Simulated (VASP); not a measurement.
Input of a VASP 6.6.1 run:

The input INCAR:

```
PREC = Accurate
ENCUT = 520
EDIFF = 1E-7
ISMEAR = 0
SIGMA = 0.1
LREAL = False
LASPH = True
NELM = 100
ALGO = Normal
ISIF = 2
LWAVE = False
LCHARG = True
GGA = PE
LELF = True
LVHAR = True
NBANDS = 21
```

The input KPOINTS:

```
Automatic mesh
0
Gamma
  6 6 2
```

POSCAR

```
Sn
1.0
    3.8524131846      0.0000000000      0.0000000000
   -1.9262065923      3.3362876837      0.0000000000
    0.0000000000      0.0000000000     12.9863760077
Sn
2
Direct
    0.3333333300      0.6666666700      0.0000000000
    0.6666666700      0.3333333300      0.0000000000
```

Potentials or basis: VASP PAW PBE potentials, release 64 (Sn_d).

Command:

```console
$ cat potpaw_PBE.64/Sn_d/POTCAR > POTCAR
$ mpirun -np 1 vasp_std > vasp.out
```

Problem. Predict the band gap on the k mesh.

Solution. None (metal or under the smearing width).

Cost: the PBE single point behind this (2 atoms in its input) needed 32 s (wall time) on one MPI rank of Intel Xeon 6975P-C (Granite Rapids). The host was shared, so the time is rough.
